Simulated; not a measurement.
Sr2GeO4 — coordination and ⁸⁷Sr quadrupole coupling

Cell: a Materials Project structure (computed, not necessarily an observed phase).

```cif
data_Sr2GeO4
_symmetry_space_group_name_H-M 'P2_1/c'
_symmetry_Int_Tables_number 14
_cell_length_a 5.8489
_cell_length_b 7.2258
_cell_length_c 11.1099
_cell_angle_alpha 90.000
_cell_angle_beta 116.973
_cell_angle_gamma 90.000
loop_
_atom_site_label
_atom_site_type_symbol
_atom_site_symmetry_multiplicity
_atom_site_Wyckoff_symbol
_atom_site_fract_x
_atom_site_fract_y
_atom_site_fract_z
Sr1 Sr 4 e 0.2995 0.3470 0.5710
Sr5 Sr 4 e 0.0196 0.9970 0.3003
Ge Ge 4 e 0.3472 0.7833 0.5825
O13 O 4 e 0.2762 0.0181 0.5609
O17 O 4 e 0.2645 0.6699 0.4257
O21 O 4 e 0.1438 0.6704 0.6387
O25 O 4 e 0.6737 0.7474 0.6925
```

One atom of each set is listed.

The numbers come from a DFT calculation (PBE, plane waves and PAW, scalar-relativistic, 420 eV cutoff, Γ-centred 4×3×2 k-points, Fermi–Dirac smearing 0.02 eV).

Q(⁸⁷Sr) = 305.0 mb.

**Question.** Rank these Sr sites by |C_Q|, smallest first.
A. Sr1: 6 O at 2.38–2.79 Å; also 1 O at 3.08 Å
B. Sr5: 8 O at 2.53–2.79 Å

**Answer.** B (34.5 MHz, η = 0.84), A (42.9 MHz, η = 0.56).

Like point charges on the first shell alone (each adding as 1/d³) would give the same order.

The largest force is 0.5 eV/Å, so the atoms aren't at the calculated equilibrium and relaxing them would move these values. Without spin–orbit coupling (the program notes it for Sr) the gradients can shift by some per cent, and by up to a factor of two, as the program warns.

The run behind this (28 atoms in its input) took 99 s on one thread of Intel Xeon Platinum 8488C (Sapphire Rapids). Command: `dft run input.yaml --threads 1 --pin off --max-ram 2560MiB --backend cpu --events-out ev --progress --plain --runs-dir out`. The host was shared, and the program was a development build.
